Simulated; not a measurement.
**PbF2 (Fluorocronite): the effect of functional**

PbF2 (Fluorocronite):

```xyz
3
Lattice="0.0000 2.9236 2.9236 2.9236 0.0000 2.9236 2.9236 2.9236 0.0000" Properties=species:S:1:pos:R:3 pbc="T T T"
Pb    0.0000    0.0000    0.0000
F     4.3854    4.3854    4.3854
F     1.4618    1.4618    1.4618
```

The cell isn't the ideal one: volume scaled by 0.96.

Alike in all runs:

| Item | Value |
| --- | --- |
| Program | unnamed code |
| Task | single point |
| Potentials or basis | all-electron LAPW, scalar-relativistic |
| Cutoff | 248 eV (chosen from the basis error) |
| Basis error allowed | 0.002 eV/atom |
| k mesh | 8 × 8 × 8 |
| Occupations | fermi-dirac, width 0.05 eV |
| Spin | no spin polarisation |

| functional | gap on the mesh (eV) | pressure (GPa) |
| --- | --- | --- |
| LDA | ? | ? |
| PBEsol | 4.29 | 2.1 |
| r2SCAN | 4.91 | 3.1 |

Problem. What does the run with functional LDA give?

Solution. gap on the mesh 4.24 eV; pressure -1.5 GPa.

Caveats: spin-orbit coupling is left out, which as a rule narrows the gap of such compounds by several tenths of an eV.

A k mesh can miss the band edges.

Wall times with 3 atoms in the input: LDA single point, 3.7 s; PBEsol single point, 4 s; r2SCAN single point, 5.3 s. They ran on 2 threads of Intel Xeon Platinum 8488C (Sapphire Rapids). This isn't a like-for-like benchmark. The hosts were shared, and the program was a development build.
